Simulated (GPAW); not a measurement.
Set up this calculation in GPAW 26.7.0, as an ASE script.

```
Task                : relaxation of cell and atoms
Functional          : PBEsol
Potentials or basis : PAW data sets generated in the run's folder for this functional
Cutoff              : 800 eV
Basis               : pw
k mesh              : 4 × 4 × 4
Occupations         : fermi-dirac, width 0.05 eV
Spin                : no spin polarisation
Target pressure     : 20 GPa
Maxiter             : 150
Optimizer           : BFGS
Fmax                : 0.02 eV/Å
Max steps           : 60
Target pressure     : 20 GPa
Convergence         : density=1e-05 forces=0.0001
```

The system is Mg5Ge.

```
CELL_PARAMETERS angstrom
0.00000 4.09676 4.09676
4.09676 0.00000 4.09676
4.09676 4.09676 0.00000
ATOMIC_POSITIONS crystal
Ge 0.00000 0.00000 0.00000
Mg 0.62516 0.12451 0.62516
Mg 0.62516 0.62516 0.12451
Mg 0.62516 0.62516 0.62516
Mg 0.12451 0.62516 0.62516
Mg 0.25000 0.25000 0.25000
```

The cell comes from a database or a generator and needn't be the stable form of this composition.

The input as run:

run.py

```python
from ase import Atoms
from ase.filters import FrechetCellFilter
from ase.io import write
from ase.optimize import BFGS
from ase.units import GPa
from gpaw import GPAW, PW, setup_paths

setup_paths.insert(0, '.')

atoms = Atoms(['Ge', 'Mg', 'Mg', 'Mg', 'Mg', 'Mg'],
              cell=[[0.0, 4.096763, 4.096763],
                    [4.096763, 0.0, 4.096763],
                    [4.096763, 4.096763, 0.0]],
              scaled_positions=[[0.0, 0.0, 0.0],
                                [0.625165, 0.124505, 0.625165],
                                [0.625165, 0.625165, 0.124505],
                                [0.625165, 0.625165, 0.625165],
                                [0.124505, 0.625165, 0.625165],
                                [0.25, 0.25, 0.25]],
              pbc=True)

calc = GPAW(mode=PW(800),
            xc='PBEsol',
            kpts={'size': (4, 4, 4), 'gamma': True},
            occupations={'name': 'fermi-dirac', 'width': 0.05},
            nbands=44,
            convergence={'density': 1e-05, 'forces': 0.0001},
            maxiter=150,
            txt='gpaw.txt')
atoms.calc = calc
opt = BFGS(FrechetCellFilter(atoms, scalar_pressure=20 * GPa), trajectory='relax.traj', logfile='-')
done = opt.run(fmax=0.02, steps=60)
calc.write('gs.gpw')
write('result.traj', atoms)
print('Converged:', done)
print('Cell:', atoms.cell.cellpar().round(4))
print('Volume:', round(atoms.get_volume(), 4))
print(atoms.get_scaled_positions().round(5))
```

Potentials or basis: PAW data sets generated in the run's folder for this functional, pw.

Launch:

```console
$ gpaw-setup -f PBEsol Ge Mg
$ OMP_NUM_THREADS=1 python run.py
```

Results of the run:

```yaml
Relaxed_volume: 16.63 Å³/atom
Relaxed_cell: a = 5.206 Å, b = 5.206 Å, c = 5.206 Å, α = 60.00°, β = 60.00°, γ = 60.00°
Space_group_after_relaxing_to_0.05_Å: F-43m (No. 216)
Energy_change_on_relaxing_the_enthalpy_is_what_falls: +290.7 meV/atom
Ionic_steps: 7
Pressure_after_relaxing: 20.0 GPa
Band_gap_on_the_k_mesh: none (metal or under the smearing width)
```

Caveat: the real-space grid changes only in steps as the cell moves; the volume moved by over 15 % at a fixed basis, so the end points are rough.

Run time: 4.1 min on 1 thread of Arm Neoverse V2, on a shared host, peak memory 0.37 GiB.
